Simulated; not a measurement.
Crystal: LaS.

```
La S
1.0
     0.00000    2.92700    2.92700
     2.92700    0.00000    2.92700
     2.92700    2.92700    0.00000
La S
1 1
Cartesian
  0.0000 0.0000 0.0000
  2.9270 2.9270 2.9270
```

- Program: an electronic-structure code
- Task: relaxation of cell and atoms
- Functional: LDA
- Potentials or basis: all-electron LAPW, scalar-relativistic
- Basis error allowed: 0.001 eV/atom
- k mesh: 8 × 8 × 8
- Occupations: fermi-dirac, width 0.05 eV
- Spin: no spin polarisation
- Hubbard terms: La f U = 4.0 eV

At the start: volume 25.08 Å³/atom.

Task: How do energy, volume and symmetry change on relaxing?

Result: Over 4 steps the energy falls by 6.6 meV/atom and the volume is 24.31 Å³/atom (-3.1 %); space group Fm-3m (No. 225, to 0.05 Å).

The path:
| step | energy change (eV) | largest force (eV/Å) | volume (Å³) |
| --- | --- | --- | --- |
| 1 | 0.0000 | 0.0000 | 50.15 |
| 2 | -0.0131 | 0.0000 | 48.74 |
| 3 | -0.0132 | 0.0000 | 48.62 |
| 4 | -0.0132 | 0.0000 | 48.62 |

Final structure:
```xyz
2
Lattice="0.0000 2.8969 2.8969 2.8969 0.0000 2.8969 2.8969 2.8969 0.0000" Properties=species:S:1:pos:R:3 pbc="T T T"
La    0.0000    0.0000    0.0000
S     2.8969    2.8969    2.8969
```

Caveat: U is the effective U less J, on atomic orbitals that reach past the spheres; U without spin polarisation on a metal has little footing.

Cost: the LDA+U cell relaxation behind this (2 atoms in its input) took 16 s (wall time) on 2 threads of Arm Neoverse V1, with a peak memory of 0.3 GiB. Command: `dft run input.yaml --threads 2 --pin off --max-ram 6144MiB --backend cpu --events-out ev --progress --plain --runs-dir out`. The host was shared, so the time is rough. The program was a development build.
